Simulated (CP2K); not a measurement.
Input of a CP2K 2026.2 run:

File tias_scf.inp:

```
&GLOBAL
  PROJECT tias_scf
  RUN_TYPE ENERGY_FORCE
  PRINT_LEVEL LOW
&END GLOBAL
&FORCE_EVAL
  METHOD QS
  STRESS_TENSOR ANALYTICAL
  &DFT
    BASIS_SET_FILE_NAME BASIS_MOLOPT_UZH
    POTENTIAL_FILE_NAME POTENTIAL_UZH
    &MGRID
      CUTOFF 450
      REL_CUTOFF 60
      NGRIDS 5
    &END MGRID
    &QS
      METHOD GPW
      EPS_DEFAULT 1.0E-10
    &END QS
    &KPOINTS
      SCHEME MONKHORST-PACK 8 8 5
      GAMMA_CENTERED T
      SYMMETRY T
      SYMMETRY_BACKEND SPGLIB
    &END KPOINTS
    &SCF
      SCF_GUESS ATOMIC
      EPS_SCF 1.0E-6
      MAX_SCF 100
      ADDED_MOS 20
      CHOLESKY OFF
      EPS_EIGVAL 1.0E-7
      &DIAGONALIZATION ON
        ALGORITHM STANDARD
      &END DIAGONALIZATION
      &MIXING ON
        METHOD BROYDEN_MIXING
        ALPHA 0.4
        BETA 1.5
        NBUFFER 8
      &END MIXING
      &SMEAR ON
        METHOD FERMI_DIRAC
        ELECTRONIC_TEMPERATURE [K] 580.226
      &END SMEAR
    &END SCF
    &XC
      &XC_FUNCTIONAL
        &GGA_X_PBE_SOL
        &END GGA_X_PBE_SOL
        &GGA_C_PBE_SOL
        &END GGA_C_PBE_SOL
      &END XC_FUNCTIONAL
    &END XC
    &PRINT
      &KPOINTS ON
      &END KPOINTS
      &MULLIKEN ON
      &END MULLIKEN
      &MO ON
        ENERGIES T
        OCCUPATION_NUMBERS T
        &EACH
          QS_SCF 0
        &END EACH
        ADD_LAST NUMERIC
      &END MO
      &LOWDIN ON
      &END LOWDIN
      &HIRSHFELD ON
        SHAPE_FUNCTION DENSITY
      &END HIRSHFELD
    &END PRINT
  &END DFT
  &SUBSYS
    &CELL
      ABC 3.6801875022 3.6801875022 6.0236670400
      ALPHA_BETA_GAMMA 90.0000000000 90.0000000000 120.0000000000
      PERIODIC XYZ
    &END CELL
    &COORD
      SCALED
      As  0.3333333333 0.6666666667 0.2500000000
      As  0.6666666667 0.3333333333 0.7500000000
      Ti  0.0000000000 0.0000000000 0.0000000000
      Ti  0.0000000000 0.0000000000 0.5000000000
    &END COORD
    &KIND As
      BASIS_SET TZVP-MOLOPT-PBE-GTH-q5
      POTENTIAL GTH-PBE-q5
    &END KIND
    &KIND Ti
      BASIS_SET TZVP-MOLOPT-PBE-GTH-q12
      POTENTIAL GTH-PBE-q12
    &END KIND
    &PRINT
      &ATOMIC_COORDINATES ON
      &END ATOMIC_COORDINATES
      &CELL ON
      &END CELL
    &END PRINT
  &END SUBSYS
  &PRINT
    &FORCES ON
    &END FORCES
    &STRESS_TENSOR ON
    &END STRESS_TENSOR
  &END PRINT
&END FORCE_EVAL
```

Potentials or basis: POTENTIAL_UZH As GTH-PBE-q5, Ti GTH-PBE-q12; TZVP-MOLOPT-PBE-GTH basis.

Launch:

```bash
$ OMP_NUM_THREADS=1 mpirun -n 3 cp2k.psmp -i tias_scf.inp -o tias_scf.out
```

Task: Estimate the Hirshfeld charges.

Result: As -0.08; Ti +0.08 e.

Task: Estimate the Mulliken charges.

Result: As +0.07; Ti -0.07 e.

Stress tensor (GPa, compression positive):
```
-2.03  0.00  0.00
 0.00 -2.03  0.00
 0.00  0.00 -0.33
```

Caveat: the potentials were made for another functional, which shifts forces and pressure; the basis of atomic orbitals isn't converged, which shifts pressures, moduli and gaps.

Timing: the PBEsol single point behind this (4 atoms in its input) took 28 s on 3 MPI ranks of Arm Neoverse V2. The host was shared with other jobs, which can slow a run.
